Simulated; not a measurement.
Sensitivity of the gradients in CaBr2 to the input

Cell: a computed structure from the Materials Project (it need not be an observed phase), taken as it stands.

```
Ca Br
1.0
     6.65497    0.00000    0.00000
     0.00000    6.90553    0.00000
     0.00000    0.00000    4.36577
Ca Br
2 4
Direct
  0.00000 0.00000 0.00000
  0.50000 0.50000 0.50000
  0.27545 0.32747 0.00000
  0.72455 0.67253 0.00000
  0.77545 0.17253 0.50000
  0.22455 0.82747 0.50000
```

Sites (sets of like atoms) are named by element and the number of their first atom in this list.

Reference run. The numbers come from a DFT calculation (PBE, plane waves and PAW (field gradients read without the response of the frozen cores, which leaves them typically 4 to 6 % off), scalar-relativistic, 420 eV cutoff, Γ-centred 4×4×6 k-points, Fermi–Dirac smearing 0.02 eV).

Q: The input is changed as follows: `kpoints.mp_grid.shift`: not typed → [0.5, 0.5, 0.5]; `hamiltonian.xc`: pbe → rpbe. What happens to V_zz (10²¹ V/m²) and η?

A: 

```json
{"site": "Ca", "atom": "1", "V_zz reference": "-0.62", "η reference": "0.23", "V_zz changed": "-0.64", "η changed": "0.26"}
{"site": "Br", "atom": "3", "V_zz reference": "-11.51", "η reference": "0.50", "V_zz changed": "-11.68", "η changed": "0.51"}
```

The largest change of V_zz is on Br, from -11.51 to -11.68. In per cent, |V_zz| changes by +4 on Ca, +1 on Br (all sites that start above 0.5). SCF iterations: 7 and 6.

Time and hardware: of two timed runs behind this (inputs of 6 atoms), the shorter took 2.6 s of wall time and the longer 6.9 s, on one thread of AMD EPYC 9R14 (Zen 4). Launch command: `dft run input.yaml --threads 1 --pin off --max-ram 3072MiB --backend cpu --events-out ev --progress --plain --runs-dir out`. The hosts were shared with other jobs. The program was a development build.
